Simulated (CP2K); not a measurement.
Runs of CP2K 2026.2 on HfO2. The structure is cubic, space group Fm-3m (No. 225). The conventional cell has a = 5.115 Å, b = 5.115 Å, c = 5.115 Å, α = 90.00°, β = 90.00°, γ = 90.00°. Hf (site symmetry m-3m) has 8 O at 2.21 Å as nearest neighbours. O (site symmetry -43m) has 4 Hf at 2.21 Å as nearest neighbours. Measurements of this composition are mostly on another form, of space group No. 14.

```tsv
task	level	potentials or basis	smearing	EPS_DEFAULT	NGRIDS	points a segment of the path (NPOINTS)	bands added on the path	CUTOFF of the grids	gap on the mesh (eV)	pressure (GPa)
band structure	LDA	GTH_POTENTIALS Hf GTH-PADE-q12, O GTH-PADE-q6; TZVP-MOLOPT-PBE-GTH basis	fermi-dirac 0.05 eV	1.0E-10	4	6	2	600 Ry	3.73	-30.2
band structure	PBEsol	POTENTIAL_UZH Hf GTH-PBE-q12, O GTH-PBE-q6; TZVP-MOLOPT-PBE-GTH basis	fermi-dirac 0.05 eV	1.0E-9	5	8	2	600 Ry	(b)	-13.9
band structure	r2SCAN	POTENTIAL_UZH Hf GTH-SCAN-q12, O GTH-SCAN-q6; TZVP-MOLOPT-SCAN-GTH basis	fermi-dirac 0.0259 eV	1.0E-9	4	10	4	850 Ry	(a)	-15.5
band structure	TB-mBJ	POTENTIAL_UZH Hf GTH-PBE-q12, O GTH-PBE-q6; TZVP-MOLOPT-PBE-GTH basis	fermi-dirac 0.01 eV	1.0E-10	5	8	6	850 Ry	4.25	-
```

Alike in all rows: no spin polarisation; cell as given; k mesh 9 × 9 × 9.

Estimate the missing entries.

(a) 4.27; (b) 3.87.

Caveats: spin-orbit coupling is left out, which moves the levels of the heavy elements; the basis of atomic orbitals isn't converged, which shifts pressures, moduli and gaps; the potentials were made for another functional, which shifts forces and pressure (some runs); the mesh misses the band edges, which the band path finds closer together (some runs); the pressure on the cell as given is tens of GPa (some runs); so large a pressure means that the cell lies far from this level's equilibrium, or that cutoff or potentials fall short (some runs); this is a model potential without an energy functional, so only levels have meaning (some runs).

A k mesh can miss the band edges, and the runs leave out spin-orbit coupling on Hf.

Runs at the PBE level aren't shown here.

Wall-clock times with 3 atoms in the input: PBEsol band structure, 49 s; LDA band structure, 58 s; r2SCAN band structure, 1.7 min; TB-mBJ band structure, 3.2 min. They ran on 2 threads of Arm Neoverse V1. Launch command: `OMP_NUM_THREADS=2 cp2k.psmp -i hfo2_bands.inp -o hfo2_bands.out`. This isn't a like-for-like benchmark. The hosts were shared with other jobs, which can slow a run.
